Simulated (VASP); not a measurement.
# MoP (P-6m2) in VASP: notebook, part 2 of 2

VASP 6.6.1.

## Step 5: Single point, RPBE

Input file INCAR:

```
  ALGO = Normal
  EDIFF = 1E-7
  ENCUT = 550
  GGA = RP
  ISIF = 2
  ISMEAR = 0
  LASPH = True
  LCHARG = True
  LELF = True
  LREAL = False
  LVHAR = True
  LWAVE = False
  NELM = 60
  PREC = Accurate
  SIGMA = 0.02
```

Input file KPOINTS:

```
k-points
0
Gamma
  10 10 8
```

Input file POSCAR:

```
MoP
1.0
    3.2230000000      0.0000000000      0.0000000000
   -1.6115000000      2.7911998764      0.0000000000
    0.0000000000      0.0000000000      3.1910000000
Mo P
1 1
Cartesian
    0.0000000000      0.0000000000      0.0000000000
   -0.0000000002      1.8607999177      1.5955000000
```

Potentials or basis: VASP PAW PBE potentials, release 64 (Mo_sv_GW, P_GW).

Command:

```
$ cat potpaw_PBE.64/Mo_sv_GW/POTCAR potpaw_PBE.64/P_GW/POTCAR > POTCAR
$ mpirun -np 1 vasp_std > vasp.out
```

OUTCAR:

```text
EDIFF = 1E-7
   ENCUT = 550
   GGA = RP
   ISIF = 2
   ISMEAR = 0
   LASPH = True
   LREAL = False
   NELM = 60
   PREC = Accurate

 ion  position               nearest neighbor table
   1  0.000  0.000  0.000-   2 2.45   2 2.45   2 2.45   2 2.45   2 2.45   2 2.45
   2  0.333  0.667  0.500-   1 2.45   1 2.45   1 2.45   1 2.45   1 2.45   1 2.45

  LATTYP: Found a hexagonal cell.
 ALAT       =     3.2230000000
 C/A-ratio  =     0.9900713621

  Lattice vectors:

 A1 = (   3.2230000000,   0.0000000000,   0.0000000000)
 A2 = (  -1.6115000000,   2.7911998764,   0.0000000000)
 A3 = (   0.0000000000,   0.0000000000,   3.1910000000)

Analysis of symmetry for initial positions (statically):
=====================================================================
 Subroutine PRICEL returns:
 Original cell was already a primitive cell.

 Routine SETGRP: Setting up the symmetry group for a
 hexagonal supercell.

 Subroutine GETGRP returns: Found 12 space group operations
 (whereof 12 operations were pure point group operations)
 out of a pool of 24 trial point group operations.

The static configuration has the point symmetry D_3h.

Analysis of symmetry for dynamics (positions and initial velocities):
=====================================================================
 Subroutine PRICEL returns:
 Original cell was already a primitive cell.

 Routine SETGRP: Setting up the symmetry group for a
 hexagonal supercell.

 Subroutine GETGRP returns: Found 12 space group operations
 (whereof 12 operations were pure point group operations)
 out of a pool of 24 trial point group operations.

The dynamic configuration has the point symmetry D_3h.

 Subroutine INISYM returns: Found 12 space group operations
 (whereof 12 operations are pure point group operations),
 and found     1 'primitive' translations

----------------------------------------------------------------------------------------

                                     Primitive cell

  volume of cell :      28.7064

  direct lattice vectors                    reciprocal lattice vectors
     3.223000000  0.000000000  0.000000000     0.310269935  0.179134430  0.000000000
    -1.611500000  2.791199876  0.000000000     0.000000000  0.358268861  0.000000000
     0.000000000  0.000000000  3.191000000     0.000000000  0.000000000  0.313381385

  length of vectors
     3.223000000  3.223000000  3.191000000     0.358268861  0.358268861  0.313381385

  position of ions in fractional coordinates (direct lattice)
     0.000000000  0.000000000  0.000000000
     0.333333333  0.666666667  0.500000000

  ion indices of the primitive-cell ions
   primitive index   ion index
                 1           1
                 2           2

----------------------------------------------------------------------------------------

 KPOINTS: k-points

Automatic generation of k-mesh.
 Grid dimensions read from file:
 generate k-points for:   10   10    8

 Generating k-lattice:

  Cartesian coordinates                     Fractional coordinates (reciprocal lattice)
     0.031026993  0.017913443  0.000000000     0.100000000 -0.000000000  0.000000000
     0.000000000  0.035826886  0.000000000     0.000000000  0.100000000  0.000000000
     0.000000000  0.000000000  0.039172673     0.000000000  0.000000000  0.125000000

  Length of vectors
[... 65 lines left out ...]
   total plane-waves  NPLWV =  18816
   dimension x,y,z NGX =    28 NGY =   28 NGZ =   24
   dimension x,y,z NGXF=    56 NGYF=   56 NGZF=   48
   ions per type =               1   1
   NGX,Y,Z   is equivalent  to a cutoff of  14.44, 14.44, 12.50 a.u.
   NGXF,Y,Z  is equivalent  to a cutoff of  28.89, 28.89, 25.01 a.u.
 SYSTEM =  unknown system
   PREC   = accura    normal or accurate (medium, high low for compatibility)
   ISTART =      0    job   : 0-new  1-cont  2-samecut
   ICHARG =      2    charge: 1-file 2-atom 10-const
   ISPIN  =      1    spin polarized calculation?
   LNONCOLLINEAR =      F non collinear calculations
   LSORBIT =      F    spin-orbit coupling
   LASPH  =      T    aspherical Exc in radial PAW
   ENCUT  =  550.0 eV  40.42 Ry    6.36 a.u.   6.16  6.16  6.10*2*pi/ulx,y,z
   NELM   =     60;   NELMIN=  2; NELMDL= -5     # of ELM steps
   EDIFF  = 0.1E-06   stopping-criterion for ELM
   LREAL  =      F    real-space projection
   EDIFFG = 0.1E-05   stopping-criterion for IOM
   NSW    =      0    number of steps for IOM
   IBRION =     -1    ionic relax: 0-MD 1-quasi-New 2-CG
   NFREE  =      0    steps in history (QN), initial steepest desc. (CG)
   ISIF   =      2    stress and relaxation
   ISYM   =      2    0-nonsym 1-usesym 2-fastsym
   POTIM  = 0.5000    time-step for ionic-motion
   TEBEG  =    0.0;   TEEND  =   0.0 temperature during run
   PSTRESS=    0.0 pullay stress
   NELECT =      19.0000    total number of electrons
   NUPDOWN=      -1.0000    fix difference up-down
   EMIN   =  10.00;   EMAX   =-10.00  energy-range for DOS
   EFERMI =   0.00;   METHOD = LEGACY
   ISMEAR =     0;   SIGMA  =   0.02  broadening in eV -4-tet -1-fermi 0-gaus
   EFERMI_NEDOS =   21; number of points for ismear=-14 and -15
   IALGO  =     38    algorithm
   IMIX   =      4    mixing-type and parameters
     AMIX     =   0.40;   BMIX     =  1.00
     AMIX_MAG =   1.60;   BMIX_MAG =  1.00
  volume/ion in A,a.u.               =      14.35        96.86
  Fermi-wavevector in a.u.,A,eV,Ry     =   1.426702  2.696076 27.694378  2.035479
  Thomas-Fermi vector in A             =   2.546951
   LORBIT       =      0    0 simple, 1 ext, 2 COOP (PROOUT), +10 PAW based schemes
   GGA     = RP    functional components
   LHFCALC =     F    Hartree Fock is set to
   AEXX    =    0.0000 exact exchange contribution
   IVDW    =     0    specifies the selected vdW correction
   LEPSILON=     F    determine dielectric tensor
   LRPA    =     F    only Hartree local field effects (RPA)
 non-spin polarized calculation
 Gauss-broadening in eV      SIGMA  =   0.02
  energy-cutoff  :      550.00
  volume of cell :       28.71
 maximum number of plane-waves:       858
 NGX is ok and might be reduce to    28
   NGX = 13   NGY = 13   NGZ = 13

 number of electron      18.9999999 magnetization

 Free energy of the ion-electron system (eV)
  ---------------------------------------------------
  ext. energy  EPLUGINS =         0.00000000
  ---------------------------------------------------
  free energy    TOTEN  =       -17.40685357 eV

  energy without entropy =      -17.40676246  energy(sigma->0) =      -17.40680801

 E-fermi :  11.6362     XC(G=0): -12.5849

 val. band max:       11.5700075062   @ k =   0.3000  -0.0000   0.3750
 cond. band min:      11.6436994239   @ k =   0.2000  -0.0000   0.0000
 fundamental gap:      0.0736919177
 Fermi energy:        11.6362261236

 k-point     1 :       0.0000    0.0000    0.0000
  band No.  band energies     occupation
      1     -49.5920      2.00000
      2     -23.7446      2.00000
      3     -23.5288      2.00000
      4     -23.5288      2.00000
      5      -2.2948      2.00000
      6       7.4649      2.00000
      7       8.3366      2.00000
      8       8.3366      2.00000
      9      10.9215      2.00000
     10      11.9030      0.00000
     11      11.9030      0.00000
     12      15.7701      0.00000
     13      15.7713      0.00000
[... 610 lines left out ...]
  band No.  band energies     occupation
      1     -49.5498      2.00000
      2     -23.8315      2.00000
      3     -23.7923      2.00000
      4     -23.6476      2.00000
      5       0.4693      2.00000
      6       5.4065      2.00000
      7       6.5766      2.00000
      8       7.3340      2.00000
      9       9.7580      2.00000
     10      12.5834      0.00000
     11      13.4952      0.00000
     12      14.4623      0.00000
     13      16.0529      0.00000

 [... further k-points ...]

------------------------ aborting loop because EDIFF is reached ----------------------------------------

  FORCE on cell =-STRESS in cart. coord.  units (eV):
  Direction    XX          YY          ZZ          XY          YZ          ZX
  --------------------------------------------------------------------------------------
  -------------------------------------------------------------------------------------
  Total        0.9205230      0.9205230      0.8628178     -0.0000000      0.0000000     -0.0000000
  in kB       51.3768129     51.3768129     48.1561340     -0.0000000      0.0000000     -0.0000000
  external PRESSURE =      50.3032533 kB  Pullay stress =       0.0000000 kB

 VOLUME and BASIS-vectors are now :
 -----------------------------------------------------------------------------
  energy-cutoff  :      550.00
  volume of cell :       28.71
      direct lattice vectors                 reciprocal lattice vectors
     3.223000000  0.000000000  0.000000000     0.310269935  0.179134430  0.000000000
    -1.611500000  2.791199876  0.000000000     0.000000000  0.358268861  0.000000000
     0.000000000  0.000000000  3.191000000     0.000000000  0.000000000  0.313381385

 POSITION                                       TOTAL-FORCE (eV/Angst)
 -----------------------------------------------------------------------------------
      0.00000      0.00000      0.00000         0.000000      0.000000      0.000000
     -0.00000      1.86080      1.59550        -0.000000     -0.000000      0.000000
 -----------------------------------------------------------------------------------
    total drift:                                0.000000     -0.000000      0.000000

  FREE ENERGIE OF THE ION-ELECTRON SYSTEM (eV)
  ---------------------------------------------------
  free  energy   TOTEN  =       -17.4068535693 eV

  energy  without entropy=      -17.4067624585  energy(sigma->0) =      -17.40680801
```

OSZICAR:

```text
N       E                     dE             d eps       ncg     rms          rms(c)
DAV:   1     0.177608565008E+03    0.17761E+03   -0.10440E+04  1830   0.152E+03
DAV:   2     0.807299957525E+00   -0.17680E+03   -0.17033E+03  2176   0.698E+02
DAV:   3    -0.190064404451E+02   -0.19814E+02   -0.19370E+02  2948   0.174E+02
DAV:   4    -0.197082513452E+02   -0.70181E+00   -0.68272E+00  2890   0.332E+01
DAV:   5    -0.197343998624E+02   -0.26149E-01   -0.26119E-01  3010   0.569E+00    0.902E+00
DAV:   6    -0.174437964084E+02    0.22906E+01   -0.11476E+01  3103   0.430E+01    0.301E+00
DAV:   7    -0.174126775617E+02    0.31119E-01   -0.58958E-01  2854   0.980E+00    0.233E+00
DAV:   8    -0.174066478673E+02    0.60297E-02   -0.45287E-02  2536   0.255E+00    0.149E-01
DAV:   9    -0.174067969457E+02   -0.14908E-03   -0.35968E-03  2924   0.604E-01    0.886E-02
DAV:  10    -0.174068468419E+02   -0.49896E-04   -0.26902E-04  2691   0.252E-01    0.336E-02
DAV:  11    -0.174068551299E+02   -0.82879E-05   -0.18026E-05  2977   0.502E-02    0.113E-02
DAV:  12    -0.174068535559E+02    0.15740E-05   -0.16652E-06  2653   0.204E-02    0.104E-03
DAV:  13    -0.174068535693E+02   -0.13405E-07   -0.54460E-08  1785   0.350E-03
   1 F= -.17406854E+02 E0= -.17406808E+02  d E =-.911108E-04
```

stdout:

```text
POSCAR found type information on POSCAR MoP
 POSCAR found :  2 types and       2 ions
 scaLAPACK will be used
 -----------------------------------------------------------------------------
|                                                                             |
|                                                                             |
|     You enforced a specific xc type in the INCAR file but a different       |
|     I HOPE YOU KNOW WHAT YOU ARE DOING!                                     |
|                                                                             |
 -----------------------------------------------------------------------------

 LDA part: xc-table for (Slater+PW92), standard interpolation
 POSCAR, INCAR and KPOINTS ok, starting setup
 FFT: planning ... GRIDC
 FFT: planning ... GRID_SOFT
 FFT: planning ... GRID
 WAVECAR not read
 entering main loop
```

It took 55 s on 1 thread of AMD EPYC 7R43 (Zen 3), shared host; peak memory 0.15 GiB.

What came out:

- Free energy: -17.4069 eV
- Pressure: 5.0 GPa
- Band gap on the k mesh: none (metal or under the smearing width)

Levels at points of the mesh, in eV from the Fermi level:
| k point | band 7 | band 8 | band 9 | band 10 | band 11 | band 12 | band 13 |
| --- | --- | --- | --- | --- | --- | --- | --- |
| (0.00, 0.00, 0.00) | -3.30 | -3.30 | -0.71 | 0.27 | 0.27 | 4.13 | 4.14 |
| (0.50, 0.00, 0.00) | -3.94 | -3.73 | -1.28 | -0.43 | 1.72 | 2.37 | 4.64 |
| (0.00, 0.00, 0.50) | -2.73 | -2.73 | -1.67 | -1.67 | 1.34 | 2.93 | 2.93 |
| (0.50, 0.00, 0.50) | -5.30 | -4.44 | -1.04 | 1.44 | 1.85 | 3.55 | 5.08 |

Caveat: the PAW data sets were made with another functional, which shifts forces and pressure a little.

## Step 6: The runs side by side

```tsv
task	level	potentials or basis	cell	cutoff (eV)	smearing	optimiser	other keys	gap on the mesh (eV)	pressure (GPa)	relaxed volume (Å³/atom)
relaxation of cell and atoms	PBEsol	VASP PAW PBE potentials, release 64 (Mo_sv, P)	relaxed	600	fermi-dirac 0.005 eV	-	ISMEAR = -1; SIGMA = 0.005; ISIF = 8; ADDGRID = yes	none	0.0	14.14
relaxation of cell and atoms	PW91+D3(BJ)	VASP PAW PBE potentials, release 64 (Mo_sv, P)	relaxed from: volume scaled by 0.96	600	tetrahedron	vasp	-	none	0.0	14.30
single point	RPBE	VASP PAW PBE potentials, release 64 (Mo_sv_GW, P_GW)	as given	550	gaussian 0.02 eV	-	-	none	5.0	-
```

Alike in all rows: no spin polarisation; k mesh 10 × 10 × 8.

Caveats: the PAW data sets were made with another functional, which shifts forces and pressure a little; pairwise dispersion overbinds metals, which lowers pressure and volume (some runs); tetrahedron occupations give inexact forces and stress in metals (some runs).

Total energies depend on the potentials used, so only differences within one code and one set of settings carry meaning.
